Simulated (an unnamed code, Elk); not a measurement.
# Bands of Co

```xyz
1
Lattice="0.0000 1.7567 1.7567 1.7567 0.0000 1.7567 1.7567 1.7567 0.0000" Properties=species:S:1:pos:R:3 pbc="T T T"
Co    0.0000    0.0000    0.0000
```

Structure from Materials Project entry mp-102 (possibly hypothetical), not relaxed further.

Runs of this kind can end on a higher state of the open shell or of the magnetic order, so this needn't be the ground state of the method.

Computed with DFT, PBE, all-electron APW+lo, Dirac cores, scalar-relativistic bands with second-variational spin-orbit coupling in Elk 11.2.3 with local patches.

The runs use a Γ-centred 16×16×16 k mesh, Fermi–Dirac smearing of 0.0544 eV, R·Kmax = 8 on the mean sphere radius, lmax = 10, spin-polarised from start moments Co up, magnetisation along z, ending with a spin moment of 1.61 μB in the cell; the unnamed code's LAPW agrees with Elk's plain run of this crystal in finding no gap and within 0.2 μB a magnetic atom in the moment (where the two part, Elk's levels and gaps are left out); second-variational spin–orbit splittings of p shells run somewhat low.

Points in fractions of the reciprocal vectors of this cell: Γ (0, 0, 0), X (0.5, 0, 0.5), U (0.625, 0.25, 0.625), K (0.375, 0.375, 0.75), L (0.5, 0.5, 0.5), W (0.5, 0.25, 0.75). The path joins them by straight lines in the order Γ–X–U–K–Γ–L–W–X; legs that retrace an earlier one aren't tabulated. Energies are in eV from the Fermi level.

Task: Metal or insulator at this level of theory?

Result: No gap opens: metallic or semimetallic.

Task: Tabulate bands 11 to 18, counted from the lowest band of the run, along the path.

Result: 
```tsv
k (1/Å)	point	band 11	band 12	band 13	band 14	band 15	band 16	band 17	band 18
0.00	Γ	-2.68	-1.67	-1.65	-1.18	-1.17	-1.12	0.31	0.31
0.36		-2.55	-1.84	-1.60	-1.38	-0.99	-0.98	0.08	0.39
0.72		-2.09	-2.08	-2.00	-1.37	-0.53	-0.48	-0.39	0.61
1.07		-1.93	-1.42	-1.41	-1.13	-0.61	0.26	0.26	0.88
1.43		-0.94	-0.77	-0.76	0.37	0.83	0.99	0.99	1.12
1.79	X	-0.86	-0.48	-0.48	1.18	1.32	1.33	2.39	2.44
2.00		-0.95	-0.87	-0.51	0.59	1.08	1.29	2.98	3.35
2.21		-1.63	-1.17	-0.61	-0.32	0.81	1.18	4.26	4.81
2.42	U	-2.33	-1.48	-1.09	-0.77	0.45	0.99	5.86	6.46
2.69		-2.78	-1.66	-1.55	-0.73	0.22	1.05	6.04	6.70
2.97		-2.53	-2.01	-1.76	-0.67	0.08	1.11	5.87	6.57
3.24		-2.78	-1.68	-1.53	-0.73	0.22	1.05	6.04	6.70
3.52	K	-2.33	-1.48	-1.08	-0.77	0.45	0.99	5.86	6.46
3.90		-2.36	-1.99	-1.91	-1.19	-0.11	0.53	3.10	4.15
4.27		-2.19	-2.11	-1.73	-1.45	-0.32	-0.05	0.27	1.91
4.65		-2.22	-2.05	-1.84	-1.11	-0.95	-0.61	-0.17	0.75
5.03		-2.58	-1.79	-1.64	-1.36	-1.01	-1.01	0.15	0.34
5.41	Γ	-2.68	-1.67	-1.65	-1.18	-1.17	-1.12	0.31	0.31
5.72		-2.60	-1.71	-1.68	-1.30	-1.08	-1.03	0.26	0.27
6.03		-2.48	-1.71	-1.62	-1.56	-0.93	-0.86	0.24	0.28
6.34		-2.58	-1.78	-1.31	-1.29	-0.98	-0.91	0.54	0.58
6.65		-1.65	-1.21	-1.16	-1.07	-0.91	-0.87	0.95	0.99
6.96	L	-1.23	-1.14	-0.77	-0.72	-0.43	-0.42	1.12	1.16
7.28		-1.95	-1.57	-1.02	-0.95	-0.77	1.10	1.24	2.27
7.59		-2.37	-2.18	-1.55	-0.81	-0.42	1.02	3.40	4.25
7.91		-2.53	-2.01	-1.76	-0.67	0.08	1.11	5.87	6.57
8.23	W	-2.18	-2.18	-1.72	-0.48	0.14	1.32	7.89	7.89
8.52		-2.42	-1.45	-1.16	-0.48	0.47	1.32	5.49	6.04
8.82		-1.25	-1.02	-0.48	0.14	0.98	1.32	3.45	3.90
9.12	X	-0.86	-0.48	-0.48	1.18	1.32	1.33	2.39	2.44
```

Wall times: unnamed code, 32 s on one thread of Arm Neoverse V2. The hosts were shared, and the unnamed code was a development build.
